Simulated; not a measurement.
**MnGa4 (Im-3m) under several functionals**

**What was measured.**

“Antiferromagnetic ground state in the MnGa4 intermetallic compound”, 2018, arxiv:1802.03256 reports, for a powder of MnGa4 at 300 K: lattice constant a 5.59618 ± 0.00006 Å.

Plane-wave DFT with scalar-relativistic PAW potentials. The same structure was relaxed (cell and atoms, symmetry kept) in separate runs at each level. Whether it is the stable form of this composition wasn't checked. Spin is collinear.

| level | cutoff (eV) | k mesh | V (Å³/atom) | a (Å) | B0 (GPa) | largest moment (μB) |
| --- | --- | --- | --- | --- | --- | --- |
| PBEsol | 420 | 10×10×10 | 16.724 | 5.510 | 105 | 0.56 |
| PBE+D3(BJ) | 420 | 10×10×10 | 16.982 | 5.538 | – | 0.62 |
| PBE | 420 | 10×10×10 | 17.527 | 5.596 | 90 | 0.67 |

Problem. Where does r2SCAN (500 eV, k mesh 10×10×10) fall?

Solution. V (Å³/atom) 17.061, a (Å) 5.546, B0 (GPa) 99, largest moment (μB) 1.15. Its volume is between those of PBE+D3(BJ) and PBE. The usual order of volumes, PBEsol < PBE, holds here (16.724, 17.527 Å³/atom). As a rule PBEsol, built on the gradient expansion of slowly varying densities, lies between LDA and PBE; PBE's stronger gradient term for exchange weakens bonds. Adding D3 to PBE changes the volume by -3.1 %; the term is attractive, so it pulls cells in. In metals the pairwise form ignores screening by the conduction electrons and often pulls in too far. r2SCAN lies 2.7 % under PBE in volume. B0 goes from 104.7 to 90.2 GPa as the volume grows by 4.8 %; on one curve with B' = 4.7 the volume alone, B ∝ V^(−B'), would give 84.0 GPa, and the rest of the difference is the functional's own stiffness.

For PBE: Against the measured lattice constant a of MnGa4, 5.59618 Å (300 K; powder; “Antiferromagnetic ground state in the MnGa4 intermetallic compound”, 2018, arxiv:1802.03256), the calculated 5.596 Å is off by 0.0 %. The calculations are for 0 K without zero-point motion.

The state reached may not be the lowest one. Only parallel moments were tried here.

Wall times with 5 atoms in the input, where recorded: r2SCAN single point (4 runs), 39 to 42 s each on one thread; PBEsol single point (4 runs), 43 to 47 s each on one thread; PBEsol cell relaxation, 56 s on 2 threads; PBE single point (7 runs), 67 to 76 s each on one thread; r2SCAN cell relaxation, 94 s on one thread; PBE+D3(BJ) cell relaxation, 2.7 min on one thread; PBE cell relaxation, 4.3 min on one thread. They ran on various AMD EPYC, Arm Neoverse and Intel Xeon processors. The times give a sense of scale, and aren't a controlled comparison. The hosts were shared, so the times are rough. The program was a development build.
